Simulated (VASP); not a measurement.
A run of VASP 6.6.1 is set up as follows.

Contents of INCAR:

```
SYSTEM = MgSe
PREC     = Accurate       ! precision mode
ENCUT    = 520            ! plane-wave cutoff, eV
EDIFF    = 1E-6           ! SCF threshold, eV
ISMEAR   = 0              ! smearing method
SIGMA    = 0.01           ! smearing width, eV
LREAL    = .False.        ! projectors in reciprocal space
LASPH    = .True.         ! aspherical terms in the spheres
NELM     = 100            ! most SCF steps
ALGO     = Fast           ! electronic algorithm
ISIF     = 2              ! what is computed and relaxed
LWAVE    = .False.        ! write WAVECAR
LCHARG   = .False.        ! write CHGCAR
GGA      = PE             ! functional
NBANDS   = 11             ! bands
```

Contents of KPOINTS:

```
regular mesh
0
Gamma
  8 8 8
  0 0 0
```

File POSCAR:

```
MgSe
1.0
    0.0000000000      2.9974986269      2.9974986269
    2.9974986269      0.0000000000      2.9974986269
    2.9974986269      2.9974986269      0.0000000000
Mg Se
1 1
Direct
    0.0000000000      0.0000000000      0.0000000000
    0.2500000000      0.2500000000      0.2500000000
```

Potentials or basis: VASP PAW PBE potentials, release 64 (Mg, Se).

Launch:

```console
$ cat potpaw_PBE.64/Mg/POTCAR potpaw_PBE.64/Se/POTCAR > POTCAR
$ mpirun -np 1 vasp_std > vasp.out
```

**Question.** What does it give for the pressure?

**Answer.** 0.0 GPa.

**Question.** Predict the band gap on the k mesh.

**Answer.** 2.54 eV, direct.

The PBE single point behind this (2 atoms in its input) took 9.1 s of wall time on one MPI rank of Intel Xeon Platinum 8375C (Ice Lake). The host was shared, so the time is rough.
